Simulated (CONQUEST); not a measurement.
# BaS (Fm-3m) in CONQUEST: convergence with supercell

Aim: find how far supercell must go before the results for BaS settle, at PBE. This setting moves, with any that are tied to it; all else stays.

Everything below comes from runs of CONQUEST 1.3. Logs are shortened: lines on timing, memory, paths and dates and some standing lists are left out, and cuts for length are marked.

## Step 1: Starting point

Symmetry: Fm-3m, No. 225, cubic system. The conventional cell has a = 6.388 Å, b = 6.388 Å, c = 6.388 Å, α = 90.00°, β = 90.00°, γ = 90.00°. Ba (site symmetry m-3m) is surrounded by 6 S at 3.19 Å. Around S (site symmetry m-3m) lie 6 Ba at 3.19 Å.

## Step 2: With supercell 1 boxes an edge, Gamma point alone

Contents of Conquest_input:

```
IO.Title BaS
IO.Coordinates coords.dat
IO.FractionalAtomicCoords T
IO.Iprint 2
IO.Iprint_init 1
General.NumberOfSpecies 2
General.PseudopotentialType hamann
AtomMove.TypeOfRun static
AtomMove.FullStress T
Grid.GridCutoff 120
DM.SolutionMethod diagon
Diag.MPMesh T
Diag.GammaCentred T
Diag.MPMeshX 1
Diag.MPMeshY 1
Diag.MPMeshZ 1
Diag.kT 0.00183747
minE.SCTolerance 1e-6
SC.MaxIters 100
IO.AtomChargeOutput T
%block ChemicalSpeciesLabel
1 137.330 Ba
2 32.070 S
%endblock
```

Contents of coords.dat:

```
    8.5352212301     0.0000000000     0.0000000000
    0.0000000000     8.5352212301     0.0000000000
    0.0000000000     0.0000000000    12.0706256210
4
  0.0000000000   0.0000000000   0.0000000000 1 T T T
  0.5000000000   0.5000000000   0.5000000000 1 T T T
  0.0000000000   0.0000000000   0.5000000000 2 T T T
  0.5000000000   0.5000000000   0.0000000000 2 T T T
```

Potentials or basis: PseudoDojo NC PBE, SZ, grid cutoff 120 Ha.

Launch:

```console
OMP_NUM_THREADS=1 Conquest
```

Wall time 14 s (1 thread of Intel Xeon at 2.60GHz (Ice Lake), shared host); peak memory 0.41 GiB.

What came out:

```yaml
Free_energy: -2121.0749 eV
Pressure: 13.7 GPa
Band_gap_on_the_k_mesh: 1.41 eV
Mulliken_charges: Ba +1.59; S -1.59 e
```

## Step 3: With supercell 2 boxes an edge, Gamma point alone

Conquest_input, as its differences from that of step 2:

```diff
@@ -20,2 +20,5 @@
 IO.AtomChargeOutput T
+SC.KerkerPreCondition T
+SC.KerkerFactor 0.3
+SC.LinearMixingFactor 0.3
 %block ChemicalSpeciesLabel
```

Contents of coords.dat:

```
   17.0704424603     0.0000000000     0.0000000000
    0.0000000000    17.0704424603     0.0000000000
    0.0000000000     0.0000000000    24.1412512421
32
  0.0000000000   0.0000000000   0.0000000000 1 T T T
  0.0000000000   0.0000000000   0.5000000000 1 T T T
  0.0000000000   0.5000000000   0.0000000000 1 T T T
  0.0000000000   0.5000000000   0.5000000000 1 T T T
  0.2500000000   0.2500000000   0.2500000000 1 T T T
  0.2500000000   0.2500000000   0.7500000000 1 T T T
  0.2500000000   0.7500000000   0.2500000000 1 T T T
  0.2500000000   0.7500000000   0.7500000000 1 T T T
  0.5000000000   0.0000000000   0.0000000000 1 T T T
  0.5000000000   0.0000000000   0.5000000000 1 T T T
  0.5000000000   0.5000000000   0.0000000000 1 T T T
  0.5000000000   0.5000000000   0.5000000000 1 T T T
  0.7500000000   0.2500000000   0.2500000000 1 T T T
  0.7500000000   0.2500000000   0.7500000000 1 T T T
  0.7500000000   0.7500000000   0.2500000000 1 T T T
  0.7500000000   0.7500000000   0.7500000000 1 T T T
  0.0000000000   0.0000000000   0.2500000000 2 T T T
  0.0000000000   0.0000000000   0.7500000000 2 T T T
  0.0000000000   0.5000000000   0.2500000000 2 T T T
  0.0000000000   0.5000000000   0.7500000000 2 T T T
  0.2500000000   0.2500000000   0.0000000000 2 T T T
  0.2500000000   0.2500000000   0.5000000000 2 T T T
  0.2500000000   0.7500000000   0.0000000000 2 T T T
  0.2500000000   0.7500000000   0.5000000000 2 T T T
  0.5000000000   0.0000000000   0.2500000000 2 T T T
  0.5000000000   0.0000000000   0.7500000000 2 T T T
  0.5000000000   0.5000000000   0.2500000000 2 T T T
  0.5000000000   0.5000000000   0.7500000000 2 T T T
  0.7500000000   0.2500000000   0.0000000000 2 T T T
  0.7500000000   0.2500000000   0.5000000000 2 T T T
  0.7500000000   0.7500000000   0.0000000000 2 T T T
  0.7500000000   0.7500000000   0.5000000000 2 T T T
```

Potentials or basis: PseudoDojo NC PBE, SZ, grid cutoff 120 Ha.

Launch:

```console
OMP_NUM_THREADS=1 Conquest
```

Wall time 3.4 min (1 thread of Intel Xeon at 2.60GHz (Ice Lake), shared host); peak memory 3 GiB.

What came out:

| Property | Result |
| --- | --- |
| Free energy | -17030.5997 eV |
| Pressure | 5.4 GPa |
| Band gap on the k mesh | 2.02 eV |
| Mulliken charges | Ba +1.32; S -1.32 e |

## Step 4: With supercell 3 boxes an edge, Gamma point alone

Conquest_input is that of step 3.

Contents of coords.dat:

```
   25.6056636885     0.0000000000     0.0000000000
    0.0000000000    25.6056636885     0.0000000000
    0.0000000000     0.0000000000    36.2118768631
108
  0.0000000000   0.0000000000   0.0000000000 1 T T T
  0.0000000000   0.0000000000   0.3333333330 1 T T T
  0.0000000000   0.0000000000   0.6666666670 1 T T T
  0.0000000000   0.3333333330   0.0000000000 1 T T T
  0.0000000000   0.3333333330   0.3333333330 1 T T T
  0.0000000000   0.3333333330   0.6666666670 1 T T T
[... 100 lines left out ...]
  0.8333333330   0.8333333330   0.3333333330 2 T T T
  0.8333333330   0.8333333330   0.6666666670 2 T T T
```

Potentials or basis: PseudoDojo NC PBE, SZ, grid cutoff 120 Ha.

Launch:

```console
OMP_NUM_THREADS=1 Conquest
```

The program printed:

```text
Simulation cell dimensions:    25.6057 a0 x    25.6057 a0 x    36.2119 a0

      Atomic coordinates (a0)
         Atom         X         Y         Z  Species
            1    0.0000    0.0000    0.0000        1
            2    0.0000    0.0000   12.0706        1
            3    0.0000    0.0000   24.1413        1
            4    0.0000    8.5352    0.0000        1
            5    0.0000    8.5352   12.0706        1
            6    0.0000    8.5352   24.1413        1
[... 100 lines left out ...]
          107   21.3381   21.3381   12.0706        2
          108   21.3381   21.3381   24.1413        2

         Monkhorst-Pack mesh:   1 x   1 x   1 gamma-centred
        This calculation includes non-local pseudopotentials,
         with a maximum core radius of     10.78210748

    Job title: BaS
    Job to be run: static calculation

[... 5 lines left out ...]
      Using Fermi-Dirac smearing

    Integration grid size:    128 x  128 x  180

    Integration grid spacing:  0.200 a0 x 0.200 a0 x 0.201 a0

    Number of species:  2
    --------------------------------------------------------
    |   #  mass (au)  Charge (e)  SF Rad (a0)  NSF  Label  |
    --------------------------------------------------------
    |   1    137.330      10.000       11.065    5  Ba     |
    |   2     32.070       6.000        6.438    4  S      |
    --------------------------------------------------------
          SCF tolerance:                 0.00000100
          SCF iterations:               100

    The functional used will be GGA PBE96

           radial cut-off to be used is taken to be max PAO cut-off radius for this species:   10.782107

           greatest ang. mom. for making density from PAOs:  1

           radial cut-off to be used is taken to be max PAO cut-off radius for this species:    6.083497

           greatest ang. mom. for making density from PAOs:  1
    Minimum blocs/proc is    46080. Maximum blocs/proc is    46080
    set_atom_dens: In set_atomic_density, electrons :     864.000000000000
 matrix_size & matrix_size_padH =          486         486

    Screened ion int: energy:   -1493.752978751606 Ha

    new_SC_potl: Starting.  Tolerance:  0.10000E-05

    PulayMixSC: Starting Pulay mixing, A_up =  0.300 A_dn =  0.300
    PulayMixSC: Spin non-polarised calculation.
    PulayMixSC: with Kerker preconditioning, q0 =  0.300
          Harris-Foulkes Energy            :     -2117.925174333708128 Ha
          (TS=0 as O(N) or entropic contribution is negligible)
          DFT Total Energy                 :     -2110.824863368191473 Ha
          Total number of electrons        :       863.999999999716579
    PulayMixSC: Pulay iteration     1 residual:              0.10416E-02
          Harris-Foulkes Energy            :     -2117.018332428715439 Ha
          (TS=0 as O(N) or entropic contribution is negligible)
          DFT Total Energy                 :     -2111.133322584096277 Ha
          Total number of electrons        :       864.000289005464083
    PulayMixSC: Pulay iteration     2 residual:              0.93252E-03
          Harris-Foulkes Energy            :     -2113.041699837115630 Ha
          (TS=0 as O(N) or entropic contribution is negligible)
          DFT Total Energy                 :     -2112.667982220015801 Ha
          Total number of electrons        :       864.001856163103298
    PulayMixSC: Pulay iteration     3 residual:              0.35529E-03
          Harris-Foulkes Energy            :     -2112.910426935181022 Ha
          (TS=0 as O(N) or entropic contribution is negligible)
          DFT Total Energy                 :     -2112.751533477674457 Ha
          Total number of electrons        :       864.000182187060091
    PulayMixSC: Pulay iteration     4 residual:              0.17149E-03
          Harris-Foulkes Energy            :     -2113.358663624475412 Ha
          (TS=0 as O(N) or entropic contribution is negligible)
          DFT Total Energy                 :     -2112.551827114697971 Ha
          Total number of electrons        :       863.999964531530509
    PulayMixSC: Pulay iteration     5 residual:              0.34453E-03
          Harris-Foulkes Energy            :     -2112.877874218351735 Ha
          (TS=0 as O(N) or entropic contribution is negligible)
          DFT Total Energy                 :     -2112.774119694380715 Ha
          Total number of electrons        :       864.001096931016264
    PulayMixSC: Pulay iteration     6 residual:              0.11768E-03
          Harris-Foulkes Energy            :     -2112.811762672098666 Ha
          (TS=0 as O(N) or entropic contribution is negligible)
          DFT Total Energy                 :     -2112.802005979519436 Ha
          Total number of electrons        :       864.000843053692734
    PulayMixSC: Pulay iteration     7 residual:              0.54425E-04
          Harris-Foulkes Energy            :     -2112.805713456175454 Ha
          (TS=0 as O(N) or entropic contribution is negligible)
          DFT Total Energy                 :     -2112.805651771287557 Ha
          Total number of electrons        :       864.000597472635150
    PulayMixSC: Pulay iteration     8 residual:              0.12270E-04
          Harris-Foulkes Energy            :     -2112.805715839647291 Ha
          (TS=0 as O(N) or entropic contribution is negligible)
          DFT Total Energy                 :     -2112.805626632939493 Ha
          Total number of electrons        :       864.000656600312936
    PulayMixSC: Pulay iteration     9 residual:              0.10634E-04
          Harris-Foulkes Energy            :     -2112.805691020723771 Ha
          (TS=0 as O(N) or entropic contribution is negligible)
          DFT Total Energy                 :     -2112.805706847394958 Ha
          Total number of electrons        :       864.001020017153110
    PulayMixSC: Pulay iteration    10 residual:              0.52740E-05
          Harris-Foulkes Energy            :     -2112.805707063584578 Ha
          (TS=0 as O(N) or entropic contribution is negligible)
          DFT Total Energy                 :     -2112.805704913575482 Ha
          Total number of electrons        :       864.000979482126581
    PulayMixSC: Pulay iteration    11 residual:              0.44768E-05
          Harris-Foulkes Energy            :     -2112.805703500775053 Ha
          (TS=0 as O(N) or entropic contribution is negligible)
          DFT Total Energy                 :     -2112.805714127031933 Ha
          Total number of electrons        :       864.000761598297458
    PulayMixSC: Pulay iteration    12 residual:              0.10242E-05
          Harris-Foulkes Energy            :     -2112.805706077505420 Ha
          (TS=0 as O(N) or entropic contribution is negligible)
          DFT Total Energy                 :     -2112.805714162169807 Ha
          Total number of electrons        :       864.000779504241450
    PulayMixSC: Pulay iteration    13 residual:              0.87095E-06
    PulayMixSC: Reached SCF tolerance of  0.87095E-06 after     13 iterations
      | Number of electrons      =       864.000780
      |* band energy as 2Tr[K.H] =      -501.137779489363538 Ha
      |  screened ion-ion energy =     -1493.752978751606406 Ha
      |  Ha correction           =       -34.066110429309028 Ha
      |  XC correction           =       -83.848400196912934 Ha
      |* Harris-Foulkes energy   =     -2112.805706077505420 Ha
      |* DFT total energy        =     -2112.805714162169807 Ha
      |  estimated accuracy      =         0.000008084664387 Ha

    force: Forces on atoms (Ha/a0)
    force:  Atom   X              Y              Z
    force:     1  -0.0000000000  -0.0000000000   0.0000000000
    force:     2  -0.0000000000  -0.0000000000  -0.0000108129
    force:     3  -0.0000000000  -0.0000000000   0.0000108129
    force:     4  -0.0000000000   0.0002478858   0.0000000000
    force:     5  -0.0000000000   0.0002478858   0.0000000011
    force:     6  -0.0000000000   0.0002478858  -0.0000000011
[... 100 lines left out ...]
    force:   107   0.0001081123   0.0001081123   0.0000000007
    force:   108   0.0001081123   0.0001081123  -0.0000000007

    force: Maximum force :        0.00024789(Ha/a0) on atom        14 in x direction
    force: Force Residual:        0.00015609 Ha/a0
    force: Total stress:         -5.83164926     0.00000000    -0.00000000 GPa
                            -0.00000000    -5.83164926     0.00000000
                             0.00000000     0.00000000    -5.72613746
    force: Average pressure:      5.79647866 GPa

    force: Finished force
    get_E_and_F: Change in energy during last step of electronic optimisation: -0.25767E-05

    BIBLIOGRAPHY: Please consider citing the following references in the conquest.bib file

    CONQUEST:         Bowler2002pt, Miyazaki2004, Nakata2020
    Basis:            Bowler2019
    DM:               Bowler:2006xr
    Pseudopotentials: Hamann2013, Bowler2019
    XC functional:    Perdew1996
```

Run time: 7.1 min. Hardware: 1 thread of Intel Xeon at 2.60GHz (Ice Lake), shared host; peak memory 8.2 GiB.

What came out:

```yaml
Free_energy: -57492.3721 eV
Pressure: 5.8 GPa
Band_gap_on_the_k_mesh: 2.16 eV
Mulliken_charges: Ba +1.27; S -1.27 e
```

## Step 5: Result

| supercell | energy less the tightest run, at zero smearing (meV/atom) | pressure (GPa) | gap on the mesh (eV) | SCF cycles | CPU time (s) | peak memory (GiB) |
| --- | --- | --- | --- | --- | --- | --- |
| 1 boxes an edge, Gamma point alone | 2068.06 | 13.68 | 1.414 | 7 | 14 | 0.41 |
| 2 boxes an edge, Gamma point alone | 130.54 | 5.43 | 2.022 | 23 | 200 | 3 |
| 3 boxes an edge, Gamma point alone | 0.00 | 5.80 | 2.155 | 13 | 430 | 8.2 |

Not settled before the last step: the energy (to 1 meV/atom), the pressure (to 0.1 GPa), the gap on the mesh (to 0.01 eV). The tightest run that finished is the yardstick and may itself not be fully converged.

Caveats: all runs use coarse meshes; the atomic basis is small; spin-orbit coupling is left out, which moves the levels of the heavy elements; an odd mesh through Γ misses points on the zone boundary, where band edges often lie; the basis of atomic orbitals isn't converged, which shifts pressures, moduli and gaps; the run breaks the cell's symmetry a little.
